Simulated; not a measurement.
What does this script print? It uses an electronic-structure code, Python API.

`thp_scf.py`
```python
"""Single point of ThP."""

from collections import Counter
from pathlib import Path
import json
import warnings

import dft
import numpy as np
import pandas as pd


def main() -> None:
    warnings.simplefilter("ignore", dft.DeckWarning)

    lattice = dft.Lattice.of(
        (0.0, 2.912, 2.912),
        (2.912, 0.0, 2.912),
        (2.912, 2.912, 0.0),
    )
    sites = [
        ("Th", (0.5, 0.5, 0.5)),
        ("P", (0.0, 0.0, 0.0)),
    ]
    thp = dft.Crystal(lattice=lattice)
    for symbol, position in sites:
        thp = thp.atom(symbol, position)

    # the calculation
    model = (
        thp.calculation()
        .functional(dft.Functional.R2SCAN)
        .occupations("cold", width=0.1)
        .kpoints(7, 7, 7)
        .density()
        .potential()
        .electron_localization_function()
        .output_files(volumetric_format="npy")
        .forces()
    )
    outcome = model.run(events_out="events.ndjson")
    r = outcome.report
    with open("events.ndjson") as stream:
        kinds = Counter(json.loads(line)["event"] for line in stream)
    print("events:", {kind: kinds[kind] for kind in ("scf_iter", "scf_done", "notice", "finished")})

    print(f"free energy      {r['free_energy_ev']:.5f} eV")
    print(f"per atom         {r['free_energy_ev'] / len(outcome.lattice.sites):.5f} eV")
    print(f"SCF iterations   {r['n_iterations']}  (converged: {r['converged']})")

    folder = Path(outcome.write_results("fields"))
    print("densities in e/A^3, potentials in eV, ELF without unit")
    for name in sorted(p.name for p in folder.glob("*.npy")):
        field = np.load(folder / name)
        print(f"{name:16s} {str(field.shape):16s} min {field.min():10.4f}  mean {field.mean():10.4f}  max {field.max():10.4f}")

    # forces, one row an atom
    table = pd.DataFrame(r["forces_ev_ang"], columns=["fx", "fy", "fz"])
    table.insert(0, "atom", [site["symbol"] for site in r["lattice"]["sites"]])
    print(table.round(4).to_string())

    rho = outcome.density()
    total = sum(ch.density_e_per_ang3 for ch in rho.channels[:2]) if len(rho.channels) < 3 else rho.channels[0].density_e_per_ang3
    print("grid", rho.dims, "electrons", round(float(total.mean() * rho.cell_volume_ang3), 4))
    print(f"density range {total.min():.4f} to {total.max():.4f} e/A^3")
    print(np.array2string(total[:: max(rho.dims[0] // 8, 1), :: max(rho.dims[1] // 8, 1), 0], precision=3, suppress_small=True))


if __name__ == "__main__":
    main()
```

Running `python thp_scf.py` prints:
```text
events: {'scf_iter': 7, 'scf_done': 1, 'notice': 2, 'finished': 1}
free energy      -14007.18164 eV
per atom         -7003.59082 eV
SCF iterations   7  (converged: True)
densities in e/A^3, potentials in eV, ELF without unit
elf.npy          (32, 32, 32)     min     0.0000  mean     0.4046  max     0.8517
rho.npy          (32, 32, 32)     min     0.0277  mean     0.3442  max     1.6131
v_es.npy         (32, 32, 32)     min   -84.3618  mean     4.2219  max    16.1270
v_tot.npy        (32, 32, 32)     min  -136.1973  mean    -7.3564  max     9.7923
  atom   fx   fy   fz
0   Th  0.0 -0.0 -0.0
1    P -0.0  0.0 -0.0
grid (32, 32, 32) electrons 17.0
density range 0.0277 to 1.6131 e/A^3
[[0.028 0.59  0.457 0.16  0.093 0.16  0.457 0.59 ]
 [0.59  0.593 0.23  0.105 0.105 0.23  0.593 0.59 ]
 [0.457 0.23  0.119 0.094 0.119 0.23  0.457 0.593]
 [0.16  0.105 0.094 0.094 0.105 0.16  0.23  0.23 ]
 [0.093 0.105 0.119 0.105 0.093 0.105 0.119 0.105]
 [0.16  0.23  0.23  0.16  0.105 0.094 0.094 0.105]
 [0.457 0.593 0.457 0.23  0.119 0.094 0.119 0.23 ]
 [0.59  0.59  0.593 0.23  0.105 0.105 0.23  0.593]]
```

Absolute energies stand on the zero of these potentials, so only differences at equal settings mean something. The mesh is modest for a metal, so energies can be off by several to tens of meV an atom and pressures by half a GPa or more; differences at equal mesh fare better. Spin-orbit coupling, which matters for elements this heavy, is left out. Grid values close to the nuclei reflect the PAW or pseudopotential construction, not the all-electron fields. The structure is a deposited one; some such entries were measured under pressure or heat, so a shift against it needn't be the functional's error alone. The whole script took 4.3 s on 1 thread of Arm Neoverse V1 (shared host), peak memory 0.55 GiB.

(Lines on the test bed's own set-up are left out of the output.)
